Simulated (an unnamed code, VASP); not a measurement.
# Ga35SiN36 (Si_Ga) in two plane-wave programs

One calculation is typed for both programs; each brings its own data sets. How far apart do they land? Of the first pair: The structure shown is the start of the unnamed-code relaxation below; VASP solves that cell, so the two are compared at the walk's first step.

Method: plane waves, with VASP 6.6.1 beside it; r2SCAN, in the unnamed code.

### Step 1. Starting point

The cell holds 72 atoms: 35 Ga, 36 N and 1 Si. Cell: a = 9.550 Å, b = 9.550 Å, c = 10.368 Å, α = 90.0°, β = 90.0°, γ = 120.0°. It derives from GaN (GaN (P6_3mc)). Nearest the centre at fractional (0.444, 0.556, 0.500): Si72 at 0.05 Å, N56 at 1.92 Å, N55 at 1.97 Å, N40 at 1.99 Å, N52 at 1.99 Å, Ga22 at 3.13 Å, Ga29 at 3.14 Å, Ga17 at 3.15 Å.

Structure file:

```xyz
72
Lattice="9.5498 0.0000 0.0000 -4.7749 8.2704 0.0000 0.0000 0.0000 10.3677" Properties=species:S:1:pos:R:3 pbc="T T T"
Ga    1.6201    0.9360    2.6247
Ga   -0.0310    1.8485    5.2170
Ga    1.6053    0.8721    7.7601
Ga   -0.0365    1.8688   10.3486
Ga    0.0218    3.7043    2.5525
Ga   -1.5657    4.6311    5.2015
Ga    0.0479    3.6899    7.7719
Ga   -1.6403    4.5831   10.3626
Ga   -1.5584    6.3990    2.5708
Ga   -3.2018    7.3766    5.2182
Ga   -1.5474    6.4436    7.7916
Ga   -3.1941    7.3834    0.0322
Ga    4.7773    0.9230    2.5375
Ga    3.1746    1.8493    5.2271
Ga    4.7308    0.9247    7.7940
Ga    3.2024    1.8087    0.0312
Ga    3.1755    3.7219    2.6047
Ga    3.2238    3.6784    7.7420
Ga    1.6058    4.5810   10.3171
Ga    1.6101    6.4790    2.5863
Ga   -0.0497    7.3562    5.1761
Ga    1.5965    6.4101    7.7267
Ga   -0.0474    7.3629   10.3520
Ga    7.9633    0.9486    2.5474
Ga    6.3960    1.8312    5.1393
Ga    7.9388    0.9173    7.7250
Ga    6.3356    1.8114    0.0244
Ga    6.3367    3.7123    2.6038
Ga    4.7285    4.5912    5.1610
Ga    6.3187    3.6772    7.7855
Ga    4.7794    4.6296    0.0308
Ga    4.7959    6.4261    2.5424
Ga    3.1918    7.3142    5.1469
Ga    4.7782    6.4810    7.7829
Ga    3.2320    7.3459   10.3533
N     1.5755    0.9396    4.4979
N    -0.0273    1.8654    1.9802
N     1.5896    0.8784    9.7535
N    -0.0046    1.8438    7.0830
N    -0.0496    3.6702    4.5432
N    -1.5469    4.5831    1.9678
N     0.0329    3.7034    9.7498
N    -1.5507    4.6215    7.1426
N    -1.5804    6.4511    4.4954
N    -3.1728    7.4001    1.9438
N    -1.5909    6.4212    9.6756
N    -3.2131    7.3114    7.1345
N     4.7696    0.9012    4.4940
N     3.1834    1.8422    1.9984
N     4.8143    0.8916    9.7384
N     3.2250    1.8140    7.1462
N     3.2328    3.6696    4.5432
N     1.5742    4.5511    1.9660
N     3.1642    3.6320    9.7093
N     1.5787    4.5511    7.1532
N     1.5995    6.4211    4.5885
N    -0.0381    7.3521    1.9162
N     1.6074    6.3852    9.7205
N    -0.0111    7.3356    7.0863
N     7.9171    0.9423    4.5241
N     6.3272    1.8668    1.9591
N     7.9855    0.8782    9.7341
N     6.3995    1.8750    7.1264
N     6.4099    3.6633    4.5190
N     4.8014    4.6339    1.9325
N     6.3731    3.6422    9.6878
N     4.7626    4.5466    7.1389
N     4.8206    6.4314    4.5201
N     3.1657    7.3915    1.9729
N     4.7489    6.4628    9.6942
N     3.1398    7.3513    7.1078
Si    1.5838    4.6203    5.1370
```

### Step 2. The unnamed code: relaxation, r2SCAN

The unnamed code runs on its PAW soft_1 files.

The two programs are compared at the cell with which this relaxation starts, whose forces are those of its first step.

The input, input.yaml:

```yaml
crystal:
  lattice:
    - [9.54981763, 0.0, 0.0]
    - [-4.77490882, 8.27038467, 0.0]
    - [0.0, 0.0, 10.36766323]
  atoms:
    - { symbol: Ga, position: [0.22222222, 0.11111111, 0.24955312] }
    - { symbol: Ga, position: [0.11111111, 0.22222222, 0.49955312] }
    - { symbol: "N", position: [0.22222222, 0.11111111, 0.43794688] }
    - { symbol: "N", position: [0.11111111, 0.22222222, 0.18794688] }
    - { symbol: Ga, position: [0.22222222, 0.11111111, 0.74955312] }
    - { symbol: Ga, position: [0.11111111, 0.22222222, 0.99955312] }
    - { symbol: "N", position: [0.22222222, 0.11111111, 0.93794688] }
    - { symbol: "N", position: [0.11111111, 0.22222222, 0.68794688] }
    - { symbol: Ga, position: [0.22222222, 0.44444444, 0.24955312] }
    - { symbol: Ga, position: [0.11111111, 0.55555556, 0.49955312] }
    - { symbol: "N", position: [0.22222222, 0.44444444, 0.43794688] }
    - { symbol: "N", position: [0.11111111, 0.55555556, 0.18794688] }
    - { symbol: Ga, position: [0.22222222, 0.44444444, 0.74955312] }
    - { symbol: Ga, position: [0.11111111, 0.55555556, 0.99955312] }
    - { symbol: "N", position: [0.22222222, 0.44444444, 0.93794688] }
    - { symbol: "N", position: [0.11111111, 0.55555556, 0.68794688] }
    - { symbol: Ga, position: [0.22222222, 0.77777778, 0.24955312] }
    - { symbol: Ga, position: [0.11111111, 0.88888889, 0.49955312] }
    - { symbol: "N", position: [0.22222222, 0.77777778, 0.43794688] }
    - { symbol: "N", position: [0.11111111, 0.88888889, 0.18794688] }
    - { symbol: Ga, position: [0.22222222, 0.77777778, 0.74955312] }
    - { symbol: Ga, position: [0.11111111, 0.88888889, 0.99955312] }
    - { symbol: "N", position: [0.22222222, 0.77777778, 0.93794688] }
    - { symbol: "N", position: [0.11111111, 0.88888889, 0.68794688] }
    - { symbol: Ga, position: [0.55555556, 0.11111111, 0.24955312] }
    - { symbol: Ga, position: [0.44444444, 0.22222222, 0.49955312] }
    - { symbol: "N", position: [0.55555556, 0.11111111, 0.43794688] }
    - { symbol: "N", position: [0.44444444, 0.22222222, 0.18794688] }
    - { symbol: Ga, position: [0.55555556, 0.11111111, 0.74955312] }
    - { symbol: Ga, position: [0.44444444, 0.22222222, 0.99955312] }
    - { symbol: "N", position: [0.55555556, 0.11111111, 0.93794688] }
    - { symbol: "N", position: [0.44444444, 0.22222222, 0.68794688] }
    - { symbol: Ga, position: [0.55555556, 0.44444444, 0.24955312] }
    - { symbol: Si, position: [0.44444444, 0.55555556, 0.49955312] }
    - { symbol: "N", position: [0.55555556, 0.44444444, 0.43794688] }
    - { symbol: "N", position: [0.44444444, 0.55555556, 0.18794688] }
    - { symbol: Ga, position: [0.55555556, 0.44444444, 0.74955312] }
    - { symbol: Ga, position: [0.44444444, 0.55555556, 0.99955312] }
    - { symbol: "N", position: [0.55555556, 0.44444444, 0.93794688] }
    - { symbol: "N", position: [0.44444444, 0.55555556, 0.68794688] }
    - { symbol: Ga, position: [0.55555556, 0.77777778, 0.24955312] }
    - { symbol: Ga, position: [0.44444444, 0.88888889, 0.49955312] }
    - { symbol: "N", position: [0.55555556, 0.77777778, 0.43794688] }
    - { symbol: "N", position: [0.44444444, 0.88888889, 0.18794688] }
    - { symbol: Ga, position: [0.55555556, 0.77777778, 0.74955312] }
    - { symbol: Ga, position: [0.44444444, 0.88888889, 0.99955312] }
    - { symbol: "N", position: [0.55555556, 0.77777778, 0.93794688] }
    - { symbol: "N", position: [0.44444444, 0.88888889, 0.68794688] }
    - { symbol: Ga, position: [0.88888889, 0.11111111, 0.24955312] }
    - { symbol: Ga, position: [0.77777778, 0.22222222, 0.49955312] }
    - { symbol: "N", position: [0.88888889, 0.11111111, 0.43794688] }
    - { symbol: "N", position: [0.77777778, 0.22222222, 0.18794688] }
    - { symbol: Ga, position: [0.88888889, 0.11111111, 0.74955312] }
    - { symbol: Ga, position: [0.77777778, 0.22222222, 0.99955312] }
    - { symbol: "N", position: [0.88888889, 0.11111111, 0.93794688] }
    - { symbol: "N", position: [0.77777778, 0.22222222, 0.68794688] }
    - { symbol: Ga, position: [0.88888889, 0.44444444, 0.24955312] }
    - { symbol: Ga, position: [0.77777778, 0.55555556, 0.49955312] }
    - { symbol: "N", position: [0.88888889, 0.44444444, 0.43794688] }
    - { symbol: "N", position: [0.77777778, 0.55555556, 0.18794688] }
    - { symbol: Ga, position: [0.88888889, 0.44444444, 0.74955312] }
    - { symbol: Ga, position: [0.77777778, 0.55555556, 0.99955312] }
    - { symbol: "N", position: [0.88888889, 0.44444444, 0.93794688] }
    - { symbol: "N", position: [0.77777778, 0.55555556, 0.68794688] }
    - { symbol: Ga, position: [0.88888889, 0.77777778, 0.24955312] }
    - { symbol: Ga, position: [0.77777778, 0.88888889, 0.49955312] }
    - { symbol: "N", position: [0.88888889, 0.77777778, 0.43794688] }
    - { symbol: "N", position: [0.77777778, 0.88888889, 0.18794688] }
    - { symbol: Ga, position: [0.88888889, 0.77777778, 0.74955312] }
    - { symbol: Ga, position: [0.77777778, 0.88888889, 0.99955312] }
    - { symbol: "N", position: [0.88888889, 0.77777778, 0.93794688] }
    - { symbol: "N", position: [0.77777778, 0.88888889, 0.68794688] }
  host:
    repeats: [3, 3, 2]
    atoms:
      - { symbol: Ga, position: [0.66666667, 0.33333333, 0.49910624] }
      - { symbol: Ga, position: [0.33333333, 0.66666667, 0.99910624] }
      - { symbol: "N", position: [0.66666667, 0.33333333, 0.87589376] }
      - { symbol: "N", position: [0.33333333, 0.66666667, 0.37589376] }
basis:
  ecutwfc: 500
  xc_grid: 2
hamiltonian:
  xc: r2scan
  pseudopotentials: { kind: paw, paw: { folder: soft_1 } }
kpoints:
  mp_grid: { grid: [1, 1, 1], shift: [0.25, 0.25, 0.25] }
magnetization:
  spin_polarized: true
  initial_magnetization: 1
  spin_locking: { lock_magnetization: hard }
scf:
  occupations: { method: fixed }
  max_iter: 80
output:
  forces: true
  charged_corrections:
    epsilon: [5.83, 5.83, 6.02]
    static_epsilon: [10.1, 10.1, 11.19]
    defect_position: [0.444444, 0.555556, 0.499553]
relax:
  f_tol: 0.02
  max_steps: 80
  random_displacement: { amplitude: 0.05, seed: 8877 }
checkpoint:
  write: "../q0_M1.relax.run"
  compress: false
  write_wavefunctions: true
  write_every: 100000
```

On the command line:

```
$ dft run input.yaml --threads 4 --pin off --max-ram 15073MiB --backend cpu --events-out ev --progress --plain --runs-dir out
```

Numbers of over 12 decimals in the logs are rounded to 6 here.

Output:

```text
Warning: This run holds its total moment fixed (magnetization.spin_locking.lock_magnetization: hard) and mixes its density by anderson or broyden (scf.mixing.algorithm, typed or taken by auto). Slabs with a fixed moment have converged under broyden above another state at the same moment, at the default mixing steps and at smaller ones, and under scf.lower_state_search: standard, light or off a state that such a mixer [...]
Engine: dft, aarch64-unknown-linux-gnu
Pseudopotentials: kind: paw
Pseudopotential: Ga, paw, valence charge 13, recommended cutoff 500 eV (meta_gga), soft_1/Ga.paw
Pseudopotential: N, paw, valence charge 5, recommended cutoff 500 eV (meta_gga), soft_1/N.paw
Pseudopotential: Si, paw, valence charge 4, recommended cutoff 500 eV (meta_gga), soft_1/Si.paw
Functional definition: r2SCAN
  parameter k0 = 0.174
  parameter k1 = 0.065
  parameter a1 = 4.9479
  exchange = r2scan_x(k0 = k0, k1 = k1, a1 = a1)
  correlation = r2scan_c
Crystal: 72 atoms, lattice volume = 818.845 Å³
Basis set: ecut = 500 eV, 20899 PW (Γ), exchange–correlation on 144×144×160 points (8 copies of the dense FFT grid, shifted against one another)
Bands: 392, of which v1, the nominal top of the filled ones, is band 320 counted from 1 (319 counted from 0)
Symmetry: 1 space group operations
k-points: 1
Non-local potential: Ga, projectors of the file, l = 0: 2, l = 1: 2, l = 2: 3, l = 3: 1
Non-local potential: N, projectors of the file, l = 0: 2, l = 1: 2, l = 2: 1
Non-local potential: Si, projectors of the file, l = 0: 2, l = 1: 2, l = 2: 1
PAW form: soft (Blöchl's): semilocal exchange-correlation on the pseudo side does not see the compensation charge
PAW frozen core: Ga, regenerated for the run's functional (the file was generated under x = pbe(κ = 0.804, μ = 0.219515), c = pbe(β = 0.066725))
PAW frozen core: N, regenerated for the run's functional (the file was generated under x = pbe(κ = 0.804, μ = 0.219515), c = pbe(β = 0.066725))
PAW frozen core: Si, regenerated for the run's functional (the file was generated under x = pbe(κ = 0.804, μ = 0.219515), c = pbe(β = 0.066725))
PAW one-centre angular grid: Ga, 590 points (default); XC on 160 Gauss nodes
PAW one-centre angular grid: N, 302 points (default); XC on 160 Gauss nodes
PAW one-centre angular grid: Si, 302 points (default); XC on 160 Gauss nodes
Initial density: superposition of atomic densities (chi_scale 0.1, normalization cell, long waves kept (reshape's long-wave potential 0.14 eV rms))
Starting moments: Σ|m| = 1 μB on 72 of 72 sites
Initial wavefunctions: pseudopotential atomic-orbital guess
Functional: x = r2scan, c = r2scan; τ floored in thin density (d = 2e-4 eV/Å³)
SCF iter   1: F=—  HF=-147214.970484 eV  |F-HF|=—  |Δ(HF+E_count)|=         —  Δρ=5.87e-2 (↑5.70e-2 ↓5.87e-2)  dr2=9.29e1  dr2_τ=2.58e0  dr2_m=2.00e-2  M=1.000 μB ∫|m|=1.035 μB  β_m=1.20  ethr=3.10e-3  ⟨swp⟩=4.0  Hψ=2068  notcnv=0  defer=136
preconditioner: auto → Resta (q_TF=auto, 2.618 Å⁻¹)  ε∞=4.4  [insulator: Δε(μ)=0.771 eV  Ē_g=17.875 eV  n_scr=236 (ndim 8)  ℏωp=32.8 eV  f_vac=0.000  ε∞_Penn≈4.4]
spin=Collinear: Resta preconditioning applied to the charge; magnetization (m = ρ↑ − ρ↓) channel mixes plain (no charge-response kernel on spin).
SCF iter   2: F=—  HF=-147199.523674 eV  |F-HF|=—  |Δ(HF+E_count)|=    1.54e1  Δρ=3.68e-2 (↑3.68e-2 ↓3.64e-2)  dr2=3.30e1  dr2_τ=1.33e-1  dr2_m=1.00e-3  M=1.000 μB ∫|m|=1.091 μB  β_m=1.20  ethr=3.10e-3  ⟨swp⟩=2.0  Hψ=1491  notcnv=0  defer=130  κ⁻¹=1.0e0(r=1)
SCF iter   3: F=—  HF=-147196.616253 eV  |F-HF|=—  |Δ(HF+E_count)|=    2.91e0  Δρ=1.69e-2 (↑1.66e-2 ↓1.69e-2)  dr2=5.04e0  dr2_τ=3.04e-2  dr2_m=2.23e-3  M=1.000 μB ∫|m|=1.124 μB  β_m=1.20  ethr=3.10e-3  ⟨swp⟩=3.0  Hψ=2156  notcnv=0  defer=138  κ⁻¹=7.5e-2(r=2)
SCF iter   4: F=—  HF=-147196.563908 eV  |F-HF|=—  |Δ(HF+E_count)|=   5.23e-2  Δρ=9.58e-3 (↑9.58e-3 ↓9.36e-3)  dr2=1.63e0  dr2_τ=1.55e-2  dr2_m=5.18e-4  M=1.000 μB ∫|m|=1.117 μB  β_m=1.20  ethr=7.89e-4  ⟨swp⟩=2.5  Hψ=869  notcnv=0  defer=140  κ⁻¹=9.5e-3(r=3)
SCF iter   5: F=—  HF=-147196.467327 eV  |F-HF|=—  |Δ(HF+E_count)|=   9.66e-2  Δρ=2.18e-3 (↑2.18e-3 ↓1.88e-3)  dr2=9.71e-2  dr2_τ=5.97e-4  dr2_m=1.67e-3  M=1.000 μB ∫|m|=1.118 μB  β_m=1.20  ethr=2.55e-4  ⟨swp⟩=2.5  Hψ=874  notcnv=0  defer=140  κ⁻¹=4.1e-4(r=4)
[...]
--- Relaxed structure (6 steps of the walk, 6 accepted, 0 SCFs on fresh bases) ---
  F+E_penalty+E_count = -147199.60011847 eV   max|allowed force component| = 2.525e-3 eV/Å
  atoms:
    - { symbol: Ga, position: [0.222360, 0.111110, 0.248853] }
    - { symbol: Ga, position: [0.112240, 0.221821, 0.499890] }
    - { symbol: N, position: [0.222200, 0.111256, 0.437368] }
    - { symbol: N, position: [0.111950, 0.223777, 0.188751] }
    - { symbol: Ga, position: [0.222169, 0.110792, 0.750109] }
    - { symbol: Ga, position: [0.111517, 0.223071, 0.999130] }
    - { symbol: N, position: [0.222342, 0.111489, 0.938206] }
    - { symbol: N, position: [0.111236, 0.222137, 0.687239] }
    - { symbol: Ga, position: [0.224708, 0.445741, 0.248783] }
    - { symbol: Ga, position: [0.112424, 0.557778, 0.500000] }
    - { symbol: N, position: [0.240928, 0.454209, 0.442422] }
    - { symbol: N, position: [0.111932, 0.555112, 0.188794] }
    - { symbol: Ga, position: [0.221486, 0.444033, 0.746935] }
    - { symbol: Ga, position: [0.111556, 0.555641, 0.999168] }
    - { symbol: N, position: [0.223379, 0.445174, 0.934918] }
    - { symbol: N, position: [0.111327, 0.555995, 0.687420] }
    - { symbol: Ga, position: [0.222403, 0.778027, 0.248824] }
    - { symbol: Ga, position: [0.111066, 0.889165, 0.499653] }
    - { symbol: N, position: [0.222344, 0.778132, 0.437320] }
    - { symbol: N, position: [0.111295, 0.889121, 0.187816] }
    - { symbol: Ga, position: [0.222203, 0.778061, 0.750203] }
    - { symbol: Ga, position: [0.111131, 0.889190, 0.999497] }
    - { symbol: N, position: [0.222369, 0.777906, 0.938319] }
    - { symbol: N, position: [0.111192, 0.889009, 0.687875] }
    - { symbol: Ga, position: [0.556240, 0.111519, 0.248839] }
    - { symbol: Ga, position: [0.442696, 0.221853, 0.499946] }
    - { symbol: N, position: [0.555663, 0.111280, 0.437816] }
    - { symbol: N, position: [0.445240, 0.223686, 0.188718] }
    - { symbol: Ga, position: [0.555873, 0.111261, 0.749874] }
    - { symbol: Ga, position: [0.444591, 0.223054, 0.999122] }
    - { symbol: N, position: [0.555338, 0.111183, 0.938116] }
    - { symbol: N, position: [0.444308, 0.222209, 0.687386] }
    - { symbol: Ga, position: [0.554687, 0.445618, 0.248812] }
    - { symbol: Si, position: [0.444641, 0.555717, 0.499211] }
    - { symbol: N, position: [0.546714, 0.453693, 0.442575] }
    - { symbol: N, position: [0.444664, 0.555778, 0.185593] }
    - { symbol: Ga, position: [0.556253, 0.444035, 0.747076] }
    - { symbol: Ga, position: [0.444448, 0.555798, 0.997595] }
    - { symbol: N, position: [0.555152, 0.445203, 0.935071] }
    - { symbol: N, position: [0.444643, 0.555757, 0.671663] }
    - { symbol: Ga, position: [0.554608, 0.775714, 0.248777] }
    - { symbol: Ga, position: [0.442686, 0.887919, 0.499995] }
    - { symbol: N, position: [0.546129, 0.759387, 0.442459] }
    - { symbol: N, position: [0.445281, 0.888525, 0.188702] }
    - { symbol: Ga, position: [0.556243, 0.778780, 0.746939] }
    - { symbol: Ga, position: [0.444638, 0.888758, 0.999121] }
    - { symbol: N, position: [0.555123, 0.776907, 0.934949] }
    - { symbol: N, position: [0.444324, 0.888916, 0.687419] }
    - { symbol: Ga, position: [0.888941, 0.111594, 0.248803] }
[...]
- { symbol: Ga, position: [0.888901, 0.444076, 0.248873] }
    - { symbol: Ga, position: [0.778475, 0.557673, 0.500004] }
    - { symbol: N, position: [0.889150, 0.444749, 0.437838] }
    - { symbol: N, position: [0.776729, 0.555151, 0.188816] }
    - { symbol: Ga, position: [0.889003, 0.444416, 0.749913] }
    - { symbol: Ga, position: [0.777234, 0.555685, 0.999206] }
    - { symbol: N, position: [0.889176, 0.445038, 0.938178] }
    - { symbol: N, position: [0.778090, 0.556010, 0.687444] }
    - { symbol: Ga, position: [0.889256, 0.778050, 0.248824] }
    - { symbol: Ga, position: [0.778428, 0.888094, 0.499923] }
    - { symbol: N, position: [0.889043, 0.778169, 0.437299] }
    - { symbol: N, position: [0.776678, 0.888558, 0.188744] }
    - { symbol: Ga, position: [0.889399, 0.778053, 0.750224] }
    - { symbol: Ga, position: [0.777197, 0.888807, 0.999148] }
    - { symbol: N, position: [0.888811, 0.777968, 0.938367] }
    - { symbol: N, position: [0.778102, 0.888970, 0.687270] }
```

It took 6 min on 4 threads of Arm Neoverse V2, shared host; peak memory 4.9 GiB.

The column dr2 measures how far the density is from self-consistency, as an energy; F and HF (Harris–Foulkes) agree once it is small.

[end of part 1 of 2]

[Lines on the potential files, build, host, timing and source positions are cut from VASP's logs without a mark.]

[Logs are printed without paths, hosts, clocks, repeated set-up lines and the standing remarks that a program may print on its own settings, such as how far it seeks lower states.]

[Hosts, paths, dates, database ids (printed as entryN), source tags and the programs' standing remarks are cut or masked in the printed files.]

[VASP runs that did not converge can be left out without a line of their own.]
